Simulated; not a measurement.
# How settings move the results for LiBi

```yaml
crystal:
  lattice:
    - [3.32059, 0.00000, 0.00000]
    - [0.00000, 3.32059, 0.00000]
    - [0.00000, 0.00000, 4.31979]
  atoms:
    - { symbol: Li, position: [0.50000, 0.50000, 0.50000] }
    - { symbol: Bi, position: [0.00000, 0.00000, 0.00000] }
```

Atoms are numbered in the order listed.

The cell is the one relaxed in the Materials Project (mp-22902), not relaxed further here; entries there can be hypothetical.

Spin–orbit coupling is left out, though it moves levels of the heavy atoms by tenths of an eV or more.

The calculation used DFT, r2SCAN, PAW with the program's default frozen-core files, scalar-relativistic.

Sampling and basis: a Γ-centred 10×10×8 k mesh, Fermi–Dirac smearing of 0.03 eV, cutoff 500 eV, no spin polarisation; the PAW files were made with PBE, and the program remakes their frozen cores for this functional. One setting is then changed at a time.

| k mesh | free energy less the base's (meV/atom) | P (GPa) | Vzz Bi2 (10²¹ V/m²) |
| --- | --- | --- | --- |
| 10×10×8 (base) | 0.0 | 0.22 | -45.37 |
| 3×3×2 | -152 | 0.54 | 52.23 |
| 5×5×4 | 108 | 0.79 | -50.35 |
| 8×8×6 | -14.8 | 0.11 | -48.88 |
| 14×14×11 | -7.9 | 0.20 | -49.35 |

Cost: 5 timed runs behind this (inputs of 2 atoms) needed 3.1 to 26 s of wall time each (median 5.1 s), on one thread (processor not recorded). The program was a development build.
